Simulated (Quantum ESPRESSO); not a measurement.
## ErSb under changes of volume

One of the cells (28.456 Å³/atom); the others are scaled copies at fixed shape and fractional positions:

```
Er Sb
1.0
     0.00000    3.05300    3.05300
     3.05300    0.00000    3.05300
     3.05300    3.05300    0.00000
Er Sb
1 1
Direct
  0.00000 0.00000 0.00000
  0.50000 0.50000 0.50000
```

| Item | Value |
| --- | --- |
| Program | Quantum ESPRESSO 7.5 |
| Functional | PBEsol |
| Potentials or basis | SSSP 1.3 efficiency PBE |
| Cutoff | 748 eV |
| Density cutoff | 5987 eV |
| k mesh | 8 × 8 × 8 |
| Occupations | fermi-dirac, width 0.05 eV |
| Spin | collinear spin, ferromagnetic start |
| Starting moments | [3.0, 0.0] μB |

| volume (Å³/atom) | energy over the lowest point (meV/atom) | pressure (GPa) | moment (μB per cell) |
| --- | --- | --- | --- |
| 26.749 | 180.65 | 3.9 | 2.67 |
| 27.318 | 549.02 | 2.4 | 0.01 |
| 27.887 | 2.41 | 1.4 | 2.73 |
| 28.456 | 585.93 | 0.2 | 0.01 |
| 29.026 | 0.00 | -0.7 | 2.72 |
| 30.164 | ? | ? | ? |

**Question.** What does the run at 30.164 Å³/atom give?

**Answer.** Energy over the lowest point 12.01 meV/atom; pressure -2.5 GPa; moment 2.71 μB per cell.

The energies don't lie on one smooth curve, so no fit is given. The run at 28.456 Å³/atom lies farthest off, from a change of basis, grid or state.

Energies are extrapolated to zero smearing.

Caveats: the potentials were made for another functional, which shifts forces and pressure; the magnetic or orbital state may not be the lowest; without U or exact exchange the f levels are misplaced, which can close gaps and shift moments and volumes.

Cost: 6 timed runs behind this (PBEsol single point; inputs of 2 atoms) took 4 to 7.2 min of wall time each (median 5.4 min), on 2 MPI ranks of Arm Neoverse V2. Launch command: `OMP_NUM_THREADS=1 mpirun -n 2 pw.x -nk 2 -in pw.in > pw.out`. The hosts were shared with other jobs, which can slow a run.
